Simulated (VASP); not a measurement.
Set up this calculation in VASP 6.6.1, as the native input.

```
Task                   : relaxation of cell and atoms
Functional             : TPSS
Potentials or basis    : VASP PAW PBE potentials, release 64 (Pt, Mn_pv)
Cutoff                 : 600 eV
k mesh                 : 9 × 9 × 7
Occupations            : methfessel-paxton, width 0.1 eV
Spin                   : collinear spin, ferromagnetic start
Starting moments       : [0.0, 4.0] μB
Further INCAR settings : ALGO = Normal; EDIFF = 1e-07; IBRION = 2; EDIFFG = -0.01; NSW = 40; ISIF = 3
```

The structure of MnPt lies in POSCAR:

```
MnPt
1.0
    2.8300000000      0.0000000000      0.0000000000
    0.0000000000      2.8300000000      0.0000000000
    0.0000000000      0.0000000000      3.6600000000
Pt Mn
1 1
Direct
    0.5000000000      0.5000000000      0.5000000000
    0.0000000000      0.0000000000      0.0000000000
```

One way to write it, as run:

INCAR

```
SYSTEM = MnPt
ALGO = Normal ; EDIFF = 1E-7
EDIFFG = -0.01 ; ENCUT = 600
IBRION = 2 ; ISIF = 3
ISMEAR = 1 ; ISPIN = 2
LASPH = .TRUE. ; LCHARG = .FALSE.
LMAXMIX = 4 ; LMIXTAU = .TRUE.
LORBIT = 11 ; LREAL = .FALSE.
LWAVE = .FALSE. ; MAGMOM = 0 4
METAGGA = TPSS ; NELM = 150
NSW = 40 ; PREC = Accurate
SIGMA = 0.1
```

KPOINTS

```
k-points
0
G
  9 9 7
  0 0 0
```

Potentials or basis: VASP PAW PBE potentials, release 64 (Pt, Mn_pv).

The run is started by

```console
$ cat potpaw_PBE.64/Pt/POTCAR potpaw_PBE.64/Mn_pv/POTCAR > POTCAR
$ mpirun -np 1 vasp_std > vasp.out
```

Results of the run:

```json
{
  "Relaxed volume": "14.76 Å³/atom",
  "Relaxed cell": "a = 2.941 Å, b = 2.941 Å, c = 3.412 Å, α = 90.00°, β = 90.00°, γ = 90.00°",
  "Space group after relaxing (to 0.05 Å)": "P4/mmm (No. 123)",
  "Energy gained by relaxing": "26.7 meV/atom",
  "Ionic steps": "7",
  "Pressure after relaxing": "0.0 GPa",
  "Band gap on the k mesh": "none (metal or under the smearing width)",
  "Net moment": "4.45 μB per cell",
  "Site moments": "Pt +0.39; Mn +3.91 μB",
  "Valence electrons inside the program's atomic spheres": "Pt 9.38; Mn 11.54"
}
```

Caveat: the PAW data sets were made with another functional, which shifts forces and pressure a little.

Run time: 7.7 min on 1 thread of Intel(R) Xeon(R) 6975P-C (Granite Rapids), with other jobs on the host, peak memory 0.23 GiB.
